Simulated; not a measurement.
## Ge: the effect of target pressure

Ge:

```
Ge
1.0
     3.99759    0.00000    0.00000
    -1.99879    3.46201    0.00000
     0.00000    0.00000    6.59938
Ge
4
Cartesian
  0.0000 2.3080 6.1843
  1.9988 1.1540 2.8846
  0.0000 2.3080 3.7148
  1.9988 1.1540 0.4151
```

This isn't the form of Ge at room conditions, which is diamond.

Alike in all runs:

| Quantity | Value |
| --- | --- |
| Program | unnamed code |
| Task | relaxation of cell and atoms |
| Functional | PBEsol |
| Potentials or basis | built-in PAW |
| Cutoff | 420 eV (not typed: the program's choice for these potentials) |
| k mesh | 8 × 8 × 4 |
| Occupations | fermi-dirac, width 0.05 eV |
| Spin | no spin polarisation |

Each run relaxes the cell or the atoms first.

Problem. One run gave: relaxed volume 18.87 Å³/atom. Which target pressure did it use?
A. 30 GPa
B. 20 GPa
C. 0 GPa
D. 10 GPa
E. 2 GPa

Solution. B.

```csv
target pressure,relaxed volume (Å³/atom)
0 GPa,22.82
2 GPa,22.18
5 GPa,21.40
10 GPa,20.37
20 GPa,18.87
30 GPa,17.79
```

Caveats: the plane-wave basis is chosen anew once the cell has moved, so the energies of steps on either side of that aren't comparable; the PAW data sets come from PBE, with cores solved anew for the run's functional, which leaves a small shift of forces and pressure; the volume moved by over 15 % (some runs).

Time and hardware: 6 timed runs behind this (PBEsol cell relaxation; inputs of 4 atoms) took 10 to 33 s of wall time each (median 22 s), on 2 threads of Intel Xeon Platinum 8175M (Skylake/Cascade Lake). Launch command: `dft run input.yaml --threads 2 --pin off --max-ram 5632MiB --backend cpu --events-out ev --progress --plain --runs-dir out`. The hosts were shared, and the program was a development build.
